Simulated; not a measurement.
BeSe:

```
Se Be
1.0
     0.00000    2.53500    2.53500
     2.53500    0.00000    2.53500
     2.53500    2.53500    0.00000
Se Be
1 1
Direct
  0.75000 0.75000 0.75000
  0.00000 0.00000 0.00000
```

Base run:

| Item | Value |
| --- | --- |
| Program | unnamed code |
| Functional | BLYP |
| Potentials or basis | built-in PAW |
| Cutoff | 420 eV (not typed: the program's choice for these potentials) |
| k mesh | 9 × 9 × 9 |
| Occupations | fermi-dirac, width 0.05 eV |
| Spin | no spin polarisation |

Its results: band gap on the k mesh 2.89 eV, indirect (least direct gap 4.89 eV); pressure 8.4 GPa.

Problem. The run is repeated on the same cell with these changes: functional from BLYP to revPBE. What comes out?

Solution. Band gap on the k mesh 2.69 eV, indirect (least direct gap 4.79 eV); pressure 7.1 GPa.

Caveats: the k mesh misses the band edges, so the gap on the mesh is wider than the one along the path; the PAW data sets come from PBE, with cores solved anew for the run's functional, which leaves a small shift of forces and pressure.

Wall times with 2 atoms in the input: revPBE band structure, 4.2 s; BLYP band structure, 4.6 s. They ran on 2 threads of Intel Xeon at 2.5 GHz (Skylake/Cascade Lake). This isn't a like-for-like benchmark. The hosts were shared, and the program was a development build.
